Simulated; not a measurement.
Input, command and steps of a relaxation.

```yaml
crystal:
  lattice:
    - [3.7024825959, 0.0, 0.0]
    - [-1.8512412979, 3.2064439851, 0.0]
    - [0.0, 0.0, 13.5522286169]
  atoms:
    - { symbol: Sn, position: [0.3333333333, 0.6666666667, 0.6250007528] }
    - { symbol: Sn, position: [0.6666666667, 0.3333333333, 0.1250007528] }
    - { symbol: S, position: [0.6666666667, 0.3333333333, 0.7329115969] }
    - { symbol: S, position: [0.3333333333, 0.6666666667, 0.2329115969] }
    - { symbol: S, position: [0.0, 0.0, 0.0170896504] }
    - { symbol: S, position: [0.0, 0.0, 0.5170896504] }
basis:
  ecutwfc: 420
kpoints:
  mp_grid: { grid: [12, 12, 2] }
hamiltonian:
  xc: pbe
scf:
  occupations: { method: gaussian, width: 0.02 }
output:
  forces: true
  stress: true
  eigenvalues: true
relax:
  adjacent_minimum: "off"
  f_tol: 0.008
  max_steps: 40
```

```bash
dft run input.yaml --threads 1 --pin off --max-ram 2560MiB --backend cpu --events-out ev --progress --plain --runs-dir out
```

Method: DFT PBE, scalar-relativistic, plane waves, PAW.

Of 4 frames 3 are shown, positions in Å and forces in eV/Å; the SCF threshold varies from step to step. The mark taken_back stands on steps that the optimiser undid.

```xyz
6
Lattice="3.7025 0.0000 0.0000 -1.8512 3.2064 0.0000 0.0000 0.0000 13.5522" Properties=species:S:1:pos:R:3:forces:R:3 pbc="T T T" step=1 free_energy_over_end_meV_per_atom=0.80
Sn    0.0000    2.1376    8.4702    0.0000    0.0000    0.0000
Sn    1.8512    1.0688    1.6940    0.0000    0.0000    0.0000
S     1.8512    1.0688    9.9326    0.0000    0.0000    0.1576
S     0.0000    2.1376    3.1565    0.0000    0.0000    0.1576
S     0.0000    0.0000    0.2316    0.0000    0.0000   -0.1577
S     0.0000    0.0000    7.0077    0.0000    0.0000   -0.1577
6
Lattice="3.7025 0.0000 0.0000 -1.8512 3.2064 0.0000 0.0000 0.0000 13.5522" Properties=species:S:1:pos:R:3:forces:R:3 pbc="T T T" step=2 free_energy_over_end_meV_per_atom=1.29 taken_back
Sn    0.0000    2.1376    8.4702    0.0000    0.0000    0.0000
Sn    1.8512    1.0688    1.6940    0.0000    0.0000    0.0000
S     1.8512    1.0688    9.9673    0.0000    0.0000   -0.1979
S     0.0000    2.1376    3.1912    0.0000    0.0000   -0.1979
S     0.0000    0.0000    0.1969    0.0000    0.0000    0.1978
S     0.0000    0.0000    6.9730    0.0000    0.0000    0.1978
6
Lattice="3.7025 0.0000 0.0000 -1.8512 3.2064 0.0000 0.0000 0.0000 13.5522" Properties=species:S:1:pos:R:3:forces:R:3 pbc="T T T" step=4 free_energy_over_end_meV_per_atom=0.00
Sn    0.0000    2.1376    8.4702    0.0000    0.0000   -0.0001
Sn    1.8512    1.0688    1.6940    0.0000    0.0000   -0.0001
S     1.8512    1.0688    9.9475    0.0000    0.0000    0.0033
S     0.0000    2.1376    3.1714    0.0000    0.0000    0.0033
S     0.0000    0.0000    0.2167    0.0000    0.0000   -0.0032
S     0.0000    0.0000    6.9928    0.0000    0.0000   -0.0032
```

Time: 20 s on 1 thread of AMD EPYC 9R45 96-Core Processor (Zen 5) (shared host), peak memory 0.52 GiB.

The cell holds layers, and where no dispersion correction was added their binding is poorly described.